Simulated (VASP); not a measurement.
# CsBr (Fm-3m) in VASP: settings compared, part 2 of 2

VASP 6.6.1.

**3. Single point, PBEsol**

INCAR reads:

```
ALGO     = Fast           # electronic algorithm
EDIFF    = 1E-6           # SCF threshold, eV
ENCUT    = 520            # plane-wave cutoff, eV
GGA      = PS             # functional
ISIF     = 2              # what is computed and relaxed
ISMEAR   = 0              # smearing method
LASPH    = T              # aspherical terms in the spheres
LCHARG   = T              # write CHGCAR
LELF     = T              # ELF
LREAL    = F              # projectors in reciprocal space
LVHAR    = T            
LWAVE    = F              # write WAVECAR
NBANDS   = 15             # bands
NELM     = 100            # most SCF steps
PREC     = Accurate       # precision mode
SIGMA    = 0.02           # smearing width, eV
```

KPOINTS reads:

```
k-points
0
Gamma
  6 6 6
```

POSCAR reads:

```
CsBr
1.0
    0.0000000000      3.6610350593      3.6610350593
    3.6610350593      0.0000000000      3.6610350593
    3.6610350593      3.6610350593      0.0000000000
Cs Br
1 1
Direct
    0.0000000000      0.0000000000      0.0000000000
    0.5000000000      0.5000000000      0.5000000000
```

Potentials or basis: VASP PAW PBE potentials, release 64 (Cs_sv, Br).

Command:

```
$ cat potpaw_PBE.64/Cs_sv/POTCAR potpaw_PBE.64/Br/POTCAR > POTCAR
$ mpirun -np 1 vasp_std > vasp.out
```

OUTCAR:

```text
EDIFF = 1E-6
   ENCUT = 520
   GGA = PS
   ISIF = 2
   ISMEAR = 0
   LASPH = T
   LREAL = F
   NELM = 100
   PREC = Accurate

 ion  position               nearest neighbor table
   1  0.000  0.000  0.000-
   2  0.500  0.500  0.500-

  LATTYP: Found a face centered cubic cell.
 ALAT       =     7.3220701186

  Lattice vectors:

 A1 = (   0.0000000000,   3.6610350593,   3.6610350593)
 A2 = (   3.6610350593,   0.0000000000,   3.6610350593)
 A3 = (   3.6610350593,   3.6610350593,   0.0000000000)

Analysis of symmetry for initial positions (statically):
=====================================================================
 Subroutine PRICEL returns:
 Original cell was already a primitive cell.

 Routine SETGRP: Setting up the symmetry group for a
 face centered cubic supercell.

 Subroutine GETGRP returns: Found 48 space group operations
 (whereof 48 operations were pure point group operations)
 out of a pool of 48 trial point group operations.

The static configuration has the point symmetry O_h .

Analysis of symmetry for dynamics (positions and initial velocities):
=====================================================================
 Subroutine PRICEL returns:
 Original cell was already a primitive cell.

 Routine SETGRP: Setting up the symmetry group for a
 face centered cubic supercell.

 Subroutine GETGRP returns: Found 48 space group operations
 (whereof 48 operations were pure point group operations)
 out of a pool of 48 trial point group operations.

The dynamic configuration has the point symmetry O_h .

 Subroutine INISYM returns: Found 48 space group operations
 (whereof 48 operations are pure point group operations),
 and found     1 'primitive' translations

----------------------------------------------------------------------------------------

                                     Primitive cell

  volume of cell :      98.1390

  direct lattice vectors                    reciprocal lattice vectors
     0.000000000  3.661035059  3.661035059    -0.136573398  0.136573398  0.136573398
     3.661035059  0.000000000  3.661035059     0.136573398 -0.136573398  0.136573398
     3.661035059  3.661035059  0.000000000     0.136573398  0.136573398 -0.136573398

  length of vectors
     5.177485433  5.177485433  5.177485433     0.236552065  0.236552065  0.236552065

  position of ions in fractional coordinates (direct lattice)
     0.000000000  0.000000000  0.000000000
     0.500000000  0.500000000  0.500000000

  ion indices of the primitive-cell ions
   primitive index   ion index
                 1           1
                 2           2

----------------------------------------------------------------------------------------

 KPOINTS: k-points

Automatic generation of k-mesh.
 Grid dimensions read from file:
 generate k-points for:    6    6    6

 Generating k-lattice:

  Cartesian coordinates                     Fractional coordinates (reciprocal lattice)
    -0.022762233  0.022762233  0.022762233     0.166666667  0.000000000  0.000000000
[... 30 lines left out ...]
 -0.333333  0.333333  0.166667     24.000000
 -0.333333  0.500000  0.166667     12.000000
   k-points           NKPTS =     16   k-points in BZ     NKDIM =     16   number of bands    NBANDS=     15
   number of dos      NEDOS =    301   number of ions     NIONS =      2
   total plane-waves  NPLWV =  64000
   dimension x,y,z NGX =    40 NGY =   40 NGZ =   40
   dimension x,y,z NGXF=    80 NGYF=   80 NGZF=   80
   ions per type =               1   1
   NGX,Y,Z   is equivalent  to a cutoff of  12.84, 12.84, 12.84 a.u.
   NGXF,Y,Z  is equivalent  to a cutoff of  25.69, 25.69, 25.69 a.u.
 SYSTEM =  unknown system
   PREC   = accura    normal or accurate (medium, high low for compatibility)
   ISTART =      0    job   : 0-new  1-cont  2-samecut
   ICHARG =      2    charge: 1-file 2-atom 10-const
   ISPIN  =      1    spin polarized calculation?
   LNONCOLLINEAR =      F non collinear calculations
   LSORBIT =      F    spin-orbit coupling
   LASPH  =      T    aspherical Exc in radial PAW
   ENCUT  =  520.0 eV  38.22 Ry    6.18 a.u.   9.63  9.63  9.63*2*pi/ulx,y,z
   NELM   =    100;   NELMIN=  2; NELMDL= -5     # of ELM steps
   EDIFF  = 0.1E-05   stopping-criterion for ELM
   LREAL  =      F    real-space projection
   EDIFFG = 0.1E-04   stopping-criterion for IOM
   NSW    =      0    number of steps for IOM
   IBRION =     -1    ionic relax: 0-MD 1-quasi-New 2-CG
   NFREE  =      0    steps in history (QN), initial steepest desc. (CG)
   ISIF   =      2    stress and relaxation
   ISYM   =      2    0-nonsym 1-usesym 2-fastsym
   POTIM  = 0.5000    time-step for ionic-motion
   TEBEG  =    0.0;   TEEND  =   0.0 temperature during run
   PSTRESS=    0.0 pullay stress
   NELECT =      16.0000    total number of electrons
   NUPDOWN=      -1.0000    fix difference up-down
   EMIN   =  10.00;   EMAX   =-10.00  energy-range for DOS
   EFERMI =   0.00;   METHOD = LEGACY
   ISMEAR =     0;   SIGMA  =   0.02  broadening in eV -4-tet -1-fermi 0-gaus
   EFERMI_NEDOS =   21; number of points for ismear=-14 and -15
   IALGO  =     68    algorithm
   IMIX   =      4    mixing-type and parameters
     AMIX     =   0.40;   BMIX     =  1.00
     AMIX_MAG =   1.60;   BMIX_MAG =  1.00
  volume/ion in A,a.u.               =      49.07       331.14
  Fermi-wavevector in a.u.,A,eV,Ry     =   0.894336  1.690051 10.882453  0.799838
  Thomas-Fermi vector in A             =   2.016529
   LORBIT       =      0    0 simple, 1 ext, 2 COOP (PROOUT), +10 PAW based schemes
   GGA     = PS    functional components
   LHFCALC =     F    Hartree Fock is set to
   AEXX    =    0.0000 exact exchange contribution
   IVDW    =     0    specifies the selected vdW correction
   LEPSILON=     F    determine dielectric tensor
   LRPA    =     F    only Hartree local field effects (RPA)
 non-spin polarized calculation
 RMM-DIIS sequential band-by-band and
 Gauss-broadening in eV      SIGMA  =   0.02
  energy-cutoff  :      520.00
  volume of cell :       98.14
 maximum number of plane-waves:      2685
 NGX is ok and might be reduce to    40
   NGX = 19   NGY = 19   NGZ = 19

 number of electron      15.9999997 magnetization

 Free energy of the ion-electron system (eV)
  ---------------------------------------------------
  ext. energy  EPLUGINS =         0.00000000
  ---------------------------------------------------
  free energy    TOTEN  =        -6.35006203 eV

  energy without entropy =       -6.35006203  energy(sigma->0) =       -6.35006203

 E-fermi :  -1.5888     XC(G=0):  -7.1523

 val. band max:       -1.6993078394   @ k =   0.0000   0.0000   0.0000
 cond. band min:       2.5068613723   @ k =   0.0000   0.0000   0.0000
 fundamental gap:      4.2061692117
 Fermi energy:        -1.5888200149

 k-point     1 :       0.0000    0.0000    0.0000
  band No.  band energies     occupation
      1     -21.0716      2.00000
      2     -13.7364      2.00000
      3      -7.8161      2.00000
      4      -7.8161      2.00000
      5      -7.8161      2.00000
      6      -1.6993      2.00000
      7      -1.6993      2.00000
      8      -1.6993      2.00000
      9       2.5069      0.00000
     10       4.7056      0.00000
     11       4.7056      0.00000
     12       4.7056      0.00000
     13       5.4601      0.00000
     14       5.4601      0.00000
[... 257 lines left out ...]
      2     -13.7401      2.00000
      3      -8.0648      2.00000
      4      -7.9770      2.00000
      5      -7.8556      2.00000
      6      -2.0193      2.00000
      7      -1.8190      2.00000
      8      -1.7739      2.00000
      9       3.9282      0.00000
     10       5.4224      0.00000
     11       5.4555      0.00000
     12       6.5159      0.00000
     13       7.1525      0.00000
     14       7.7060      0.00000
     15       8.5505      0.00000

------------------------ aborting loop because EDIFF is reached ----------------------------------------

  FORCE on cell =-STRESS in cart. coord.  units (eV):
  Direction    XX          YY          ZZ          XY          YZ          ZX
  --------------------------------------------------------------------------------------
  -------------------------------------------------------------------------------------
  Total       -0.3231765     -0.3231765     -0.3231765     -0.0000000     -0.0000000     -0.0000000
  in kB       -5.2760468     -5.2760468     -5.2760468     -0.0000000     -0.0000000     -0.0000000
  external PRESSURE =      -5.2760468 kB  Pullay stress =       0.0000000 kB

 VOLUME and BASIS-vectors are now :
 -----------------------------------------------------------------------------
  energy-cutoff  :      520.00
  volume of cell :       98.14
      direct lattice vectors                 reciprocal lattice vectors
     0.000000000  3.661035059  3.661035059    -0.136573398  0.136573398  0.136573398
     3.661035059  0.000000000  3.661035059     0.136573398 -0.136573398  0.136573398
     3.661035059  3.661035059  0.000000000     0.136573398  0.136573398 -0.136573398

 POSITION                                       TOTAL-FORCE (eV/Angst)
 -----------------------------------------------------------------------------------
      0.00000      0.00000      0.00000         0.000000      0.000000      0.000000
      3.66104      3.66104      3.66104        -0.000000     -0.000000     -0.000000
 -----------------------------------------------------------------------------------
    total drift:                                0.000000     -0.000000      0.000000

  FREE ENERGIE OF THE ION-ELECTRON SYSTEM (eV)
  ---------------------------------------------------
  free  energy   TOTEN  =        -6.3500620318 eV

  energy  without entropy=       -6.3500620318  energy(sigma->0) =       -6.35006203
```

It took 20 s on 1 thread of AMD EPYC 9R45 (Zen 5), shared host; peak memory 0.2 GiB.

Results:

```
Free energy            : -6.3501 eV
Pressure               : -0.5 GPa
Band gap on the k mesh : 4.21 eV, direct
```

Levels at points of the mesh, in eV from the valence-band top:
| k point | band 4 | band 5 | band 6 | band 7 | band 8 | band 9 | band 10 | band 11 | band 12 | band 13 |
| --- | --- | --- | --- | --- | --- | --- | --- | --- | --- | --- |
| (0.00, 0.00, 0.00) | -6.12 | -6.12 | 0.00 | 0.00 | 0.00 | 4.21 | 6.40 | 6.40 | 6.40 | 7.16 |
| (0.50, 0.00, 0.00) | -6.12 | -6.12 | -0.71 | -0.35 | -0.35 | 6.64 | 6.79 | 8.12 | 8.12 | 9.75 |
| (0.50, 0.50, 0.00) | -6.23 | -6.23 | -0.13 | -0.03 | -0.03 | 5.01 | 6.56 | 8.07 | 8.49 | 8.57 |

Caveat: the PAW data sets were made with another functional, which shifts forces and pressure a little; spin-orbit coupling is left out, which moves the levels of the heavy elements.

**4. For comparison**

An earlier run on the cell as given: functional PBE; potentials or basis VASP PAW PBE potentials, release 64 (Cs_sv, Br); cutoff 520 eV; k mesh 6 × 6 × 6; occupations fermi-dirac, width 0.05 eV; no spin polarisation.

- Pressure: 0.3 GPa
- Band gap on the k mesh: 4.33 eV, direct

**5. The runs side by side**

```csv
level,cutoff (eV),smearing,gap on the mesh (eV),pressure (GPa)
PBE,500,gaussian 0.1 eV,4.33,0.3
PBEsol,520,gaussian 0.02 eV,4.21,-0.5
PBE,520,fermi-dirac 0.05 eV,4.33,0.3
```

Alike in all rows: task single point; potentials or basis VASP PAW PBE potentials, release 64 (Cs_sv, Br); no spin polarisation; cell as given; k mesh 6 × 6 × 6.

On the cell as given the gap runs from 4.21 eV (PBEsol) to 4.33 eV (PBE). The pressure there spans -0.5 GPa (PBEsol) to 0.3 GPa (PBE); a positive pressure means that this level wants a larger cell, a negative one a smaller.

Caveats: spin-orbit coupling is left out, which moves the levels of the heavy elements; the PAW data sets were made with another functional, which shifts forces and pressure a little (some runs).

Absolute energies hang on the potentials; compare differences alone.
